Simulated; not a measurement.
The system is PbO (Litharge).

```
Pb O
1.0
     3.99000    0.00000    0.00000
     0.00000    3.99000    0.00000
     0.00000    0.00000    5.01000
Pb O
2 2
Direct
  0.50000 0.00000 0.76000
  0.00000 0.50000 0.24000
  0.50000 0.50000 0.00000
  0.00000 0.00000 0.00000
```

Base run:

| Item | Value |
| --- | --- |
| Program | unnamed code |
| Functional | r2SCAN0 form with a typed share of exact exchange |
| Potentials or basis | built-in PAW |
| Cutoff | 500 eV (not typed: the program's choice for these potentials) |
| k mesh | 4 × 4 × 3 |
| Occupations | fermi-dirac, width 0.05 eV |
| Spin | no spin polarisation |

Its results: band gap on the k mesh 3.23 eV, indirect (least direct gap 4.90 eV); pressure -3.6 GPa; largest force 1.023 eV/Å.

Question: After a change of settings the same cell gave: band gap on the k mesh 4.01 eV, indirect (least direct gap 5.81 eV); pressure -4.9 GPa; largest force 1.264 eV/Å. Which change was it?
A. share of exact exchange from 0.35 to 0.1
B. share of exact exchange from 0.35 to 0
C. share of exact exchange from 0.35 to 0.15
D. share of exact exchange from 0.35 to 0.5

Answer: D.

Caveats: odd divisions of the mesh miss points on the zone boundary, where band edges often lie, so the gap on the mesh can be too wide; spin-orbit coupling is left out, which as a rule narrows the gap of such compounds by several tenths of an eV; the PAW data sets come from PBE, with cores solved anew for the run's functional, which leaves a small shift of forces and pressure; forces of over 1 eV/Å show positions far from the minimum, so gaps and moduli don't describe the material at rest; the thresholds are loose for stress.

Run times: 6 timed runs behind this (inputs of 4 atoms) took 4.5 to 69 s of wall time each (median 55 s), on 2 threads of AMD EPYC 7R43 (Zen 3). Among them: r2SCAN0 single point, 53 s. Launch command: `dft run input.yaml --threads 2 --pin off --max-ram 5632MiB --backend cpu --events-out ev --progress --plain --runs-dir out`. The hosts were shared, and the program was a development build.
